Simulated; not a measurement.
**Relaxation path: Hf2Au**

DFT, PBE, PAW with the program's default frozen-core files, scalar-relativistic; a Γ-centred 16×16×16 k mesh, Fermi–Dirac smearing of 0.05 eV, no spin polarisation. The run relaxes cell and atoms at a target pressure of 0 GPa.

Command: `dft run input.yaml --threads 1 --pin off --max-ram 3072MiB --backend cpu --events-out ev --progress --plain --runs-dir out` It took 4.6 min on 1 thread of Arm Neoverse V1, on a shared host, peak memory 0.84 GiB.

```yaml
crystal:
  lattice:
    - [-1.61545, 1.61545, 5.80285]
    - [1.61545, -1.61545, 5.80285]
    - [1.61545, 1.61545, -5.80285]
  atoms:
    - { symbol: Hf, position: [0.34, 0.34, 0.0] }
    - { symbol: Hf, position: [0.66, 0.66, 0.0] }
    - { symbol: Au, position: [0.0, 0.0, 0.0] }
kpoints:
  mp_grid: { grid: [16, 16, 16] }
scf:
  occupations: { method: fermi_dirac, width: 0.05 }
hamiltonian:
  xc: pbe
  pseudopotentials: { kind: paw }
output:
  forces: true
  stress: true
relax:
  f_tol: 0.005
  max_steps: 50
  cell: {}
```

Each step lists its free energy a cell above the last geometry, the pressure, the cell vectors (Å), and Cartesian positions (Å) with forces (eV/Å).

The first step:

```
step 1  dF = 26.20 meV  P = 3.20 GPa
  cell -1.6155 1.6155 5.8029  1.6155 -1.6155 5.8029  1.6155 1.6155 -5.8029
  Hf 0.0000 0.0000 3.9459   0.0000 0.0000 -0.4852
  Hf 0.0000 0.0000 7.6598   0.0000 0.0000 0.4852
  Au 0.0000 0.0000 0.0000   0.0000 0.0000 0.0000
```

Spin–orbit coupling is left out, which matters for the heavy atoms.

Problem. Where does the relaxation end, and by which steps?

Solution. After 5 geometries, with conventional a, b, c = 3.251, 3.251, 11.725 Å, at 20.652 Å³/atom (+2.28 % against the start) in space group I4/mmm, with a shortest distance of 2.985 Å. The further steps:
```
step 2  dF = 130.44 meV  P = -3.66 GPa  (not accepted)
  cell -1.6507 1.6507 5.8977  1.6507 -1.6507 5.8977  1.6507 1.6507 -5.8977
  Hf 0.0000 0.0000 3.9050   0.0000 0.0000 1.2607
  Hf 0.0000 0.0000 7.8904   0.0000 0.0000 -1.2607
  Au 0.0000 0.0000 0.0000   0.0000 0.0000 0.0000
step 3  dF = 0.91 meV  P = -0.69 GPa
  cell -1.6297 1.6297 5.8629  1.6297 -1.6297 5.8629  1.6297 1.6297 -5.8629
  Hf 0.0000 0.0000 3.9582   0.0000 0.0000 0.0113
  Hf 0.0000 0.0000 7.7676   0.0000 0.0000 -0.0113
  Au 0.0000 0.0000 0.0000   0.0000 0.0000 0.0000
step 4  dF = 0.48 meV  P = 0.23 GPa
  cell -1.6271 1.6271 5.8409  1.6271 -1.6271 5.8409  1.6271 1.6271 -5.8409
  Hf 0.0000 0.0000 3.9410   0.0000 0.0000 0.0593
  Hf 0.0000 0.0000 7.7408   0.0000 0.0000 -0.0593
  Au 0.0000 0.0000 0.0000   0.0000 0.0000 0.0000
step 5  dF = 0.00 meV  P = 0.00 GPa
  cell -1.6254 1.6254 5.8626  1.6254 -1.6254 5.8626  1.6254 1.6254 -5.8626
  Hf 0.0000 0.0000 3.9585   0.0000 0.0000 0.0017
  Hf 0.0000 0.0000 7.7667   0.0000 0.0000 -0.0017
  Au 0.0000 0.0000 0.0000   0.0000 0.0000 0.0000
step 6  dF = -0.42 meV  P = 0.00 GPa  (same geometry on a basis chosen anew; earlier energies don't compare to the last digit)
  cell -1.6254 1.6254 5.8626  1.6254 -1.6254 5.8626  1.6254 1.6254 -5.8626
  Hf 0.0000 0.0000 3.9585   0.0000 0.0000 0.0013
  Hf 0.0000 0.0000 7.7667   0.0000 0.0000 -0.0013
  Au 0.0000 0.0000 0.0000   0.0000 0.0000 0.0000
```
